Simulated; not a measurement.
# How far is PAW off for YGa2?

```yaml
crystal:
  lattice:
    - [4.22499, 0.00000, 0.00000]
    - [-2.11249, 3.65895, 0.00000]
    - [0.00000, 0.00000, 4.12566]
  atoms:
    - { symbol: Y, position: [0.00000, 0.00000, 0.00000] }
    - { symbol: Ga, position: [0.33333, 0.66667, 0.50000] }
    - { symbol: Ga, position: [0.66667, 0.33333, 0.50000] }
```

Atom numbers follow the list: Y1, Ga2, Ga3.

The geometry is COD entry 1523309, unchecked; take it as a test cell. The listed cell was then made from it by scaling, straining or moving an atom.

Spin polarisation is left out, and whether a magnetic state lies lower isn't shown here.

Methods: DFT, LDA, PAW with the program's default frozen-core files, scalar-relativistic; DFT, LDA, all-electron PAW with datasets made for the crystal, scalar-relativistic; DFT, LDA, all-electron LAPW, scalar-relativistic.

For PAW: a Γ-centred 11×11×10 k mesh, Fermi–Dirac smearing of 0.03 eV, cutoff 420 eV, no spin polarisation; the PAW files were made with PBE, and the program remakes their frozen cores for this functional. The crystal-made all-electron datasets (AE datasets) take a cutoff of 300 eV at this cell. LAPW targets a basis error of 1 meV/atom. The runs share mesh, smearing and spin set-up. Plane-wave (PAW) pressures include the program's estimate of the Pulay term.

Stress and pressure are positive in compression.

The change that made this cell: volume scaled by 1.01.

No spin–orbit coupling: at heavy atoms the gradients can be off by tens of per cent for that reason.

In a metal, gradients converge slowly with the k mesh: the values move by tens of per cent from one mesh to another, at times in sign, so only the comparison on one mesh counts.

| quantity | PAW | AE datasets | LAPW |
| --- | --- | --- | --- |
| pressure (GPa) | -6.40 | -6.39 | -6.39 |
| stress xx (GPa) | -7.10 | -7.09 | -7.09 |
| stress zz (GPa) | -4.99 | -4.98 | -4.98 |
| largest principal field gradient Vzz at Y1 (10²¹ V/m²) | 0.88 | 0.89 | – |

PAW's pressure differs from the LAPW value by about 0.01 GPa or less.

Run times: 3 timed runs behind this (inputs of 3 atoms) needed 8.2 to 80 s of wall time each, on one thread of Arm Neoverse V2. Launch command: `dft run input.yaml --threads 1 --pin off --max-ram 4096MiB --backend cpu --events-out ev --progress --plain --runs-dir out`. The hosts were shared, and the program was a development build.
